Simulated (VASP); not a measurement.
The system is Re2C.

```
Re C
1.0
     2.85577    0.00000    0.00000
    -1.42789    2.47317    0.00000
     0.00000    0.00000    9.86286
Re C
4 2
Cartesian
  0.0000 1.6488 8.7942
  1.4279 0.8244 3.8628
  1.4279 0.8244 1.0686
  0.0000 1.6488 6.0001
  1.4279 0.8244 7.3971
  0.0000 1.6488 2.4657
```

The cell is a database's computed one.

```yaml
Program: VASP 6.6.1
Task: relaxation of cell and atoms
Functional: BLYP
Potentials_or_basis: VASP PAW PBE potentials, release 64 (Re, C)
Cutoff: 600 eV
k_mesh: 11 × 11 × 3
Occupations: fermi-dirac, width 0.05 eV
Spin: no spin polarisation
```

At the start: pressure 20.8 GPa; volume 11.61 Å³/atom.

Question: How do energy, volume and symmetry change on relaxing?

Answer: Over 10 steps the energy falls by 37.9 meV/atom and the volume is 12.22 Å³/atom (+5.3 %); space group P6_3/mmc (No. 194, to 0.05 Å).

The path:
```csv
step,energy change (eV),largest force (eV/Å),pressure (GPa),volume (Å³)
1,0.0000,0.2418,20.82,69.66
2,1.6407,0.5994,-39.83,86.00
3,-0.2239,0.0940,-1.20,73.53
4,-0.2249,0.0793,-0.06,73.29
5,-0.2249,0.0729,0.31,73.22
6,-0.2254,0.1135,0.22,73.34
7,-0.2274,0.0241,0.25,73.28
8,-0.2274,0.0201,0.24,73.28
9,-0.2273,0.0157,-0.48,73.43
10,-0.2275,0.0089,-0.04,73.34
```

Final structure:
```
CELL_PARAMETERS angstrom
2.90915 0.00000 0.00000
-1.45458 2.51940 0.00000
0.00000 0.00000 10.00597
ATOMIC_POSITIONS crystal
Re 0.33333 0.66667 0.89185
Re 0.66667 0.33333 0.39185
Re 0.66667 0.33333 0.10815
Re 0.33333 0.66667 0.60815
C 0.66667 0.33333 0.75000
C 0.33333 0.66667 0.25000
```

Caveat: the PAW data sets were made with another functional, which shifts forces and pressure a little.

The BLYP cell relaxation behind this (6 atoms in its input) needed 8.5 min of wall time on one MPI rank of Intel Xeon Platinum 8259CL (Skylake/Cascade Lake). The command was `mpirun -np 1 vasp_std > vasp.out`. The host was shared with other jobs, which can slow a run.
